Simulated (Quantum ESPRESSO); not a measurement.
BeSe:

```xyz
2
Lattice="0.0000 2.5350 2.5350 2.5350 0.0000 2.5350 2.5350 2.5350 0.0000" Properties=species:S:1:pos:R:3 pbc="T T T"
Se    3.8025    3.8025    3.8025
Be    0.0000    0.0000    0.0000
```

Base run:

```yaml
Program: Quantum ESPRESSO 7.5
Functional: WC
Potentials_or_basis: GBRV 1.5 PBE
Cutoff: 612 eV
Density_cutoff: 4898 eV
k_mesh: 6 × 6 × 6, shifted
Occupations: fermi-dirac, width 0.05 eV
Spin: no spin polarisation
```

Its results: pressure 3.7 GPa; electronic dielectric tensor (diagonal) 6.17.

Question: After a change of settings the same cell gave: pressure 0.7 GPa; electronic dielectric tensor (diagonal) 6.14. Which change was it?
A. functional from WC to BLYP
B. functional from WC to PBEsol; potentials or basis from GBRV 1.5 PBE to GBRV 1.5 PBEsol
C. functional from WC to AM05
D. functional from WC to LDA; potentials or basis from GBRV 1.5 PBE to GBRV 1.5 LDA

Answer: D.

Caveats: the potentials were made for another functional, which shifts forces and pressure (some runs); the cell is more than 3 GPa from zero pressure, which shifts response properties (some runs).

Runs at the PBE level aren't shown here.

Run times: 5 timed runs behind this (inputs of 2 atoms) needed 2.1 to 2.3 min of wall time each (median 2.2 min), on one thread of Intel Xeon at 2.5 GHz (Skylake/Cascade Lake). The hosts were shared, so the times are rough.
